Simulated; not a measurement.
FeO2:

```
CELL_PARAMETERS angstrom
1.49585 0.86363 4.92114
-1.49585 0.86363 4.92114
0.00000 -1.72726 4.92114
ATOMIC_POSITIONS crystal
Fe 0.50000 0.50000 0.50000
O 0.23208 0.23208 0.23208
O 0.76792 0.76792 0.76792
```

The cell comes from a database or a generator and needn't be the stable form of this composition.

Base run:

- Program: an electronic-structure code
- Functional: PBEsol
- Potentials or basis: all-electron LAPW, scalar-relativistic
- Cutoff: 388 eV (chosen from the basis error)
- Basis error allowed: 0.002 eV/atom
- k mesh: 10 × 10 × 10
- Occupations: fermi-dirac, width 0.05 eV
- Spin: collinear spin, ferromagnetic start
- Starting moments: [3.0, 0.0, 0.0] μB

Its results: pressure -24.6 GPa; net moment 2.00 μB per cell; site moments Fe +1.88; O +0.03 μB; largest force 1.633 eV/Å.

Task: The run is repeated on the same cell with these changes: functional from PBEsol to LDA. What comes out?

Result: Pressure -29.5 GPa; net moment 2.00 μB per cell; site moments Fe +1.87; O +0.03 μB; largest force 2.009 eV/Å.

LDA binds more tightly than PBEsol, so the same cell stands under less pressure.

Caveats: a cell with one magnetic atom can't hold antiferromagnetic order, which such compounds often take; forces of over 1 eV/Å show positions far from the minimum, so gaps and moduli don't describe the material at rest; the pressure on the cell as given is tens of GPa (some runs).

Wall-clock times with 3 atoms in the input: LDA band structure, 30 s; PBEsol band structure, 34 s. They ran on 4 threads of Arm Neoverse V1. Launch command: `dft run input.yaml --threads 4 --pin off --max-ram 12288MiB --backend cpu --events-out ev --progress --plain --runs-dir out`. The times give a sense of scale, and aren't a controlled comparison. The hosts were shared, and the program was a development build.
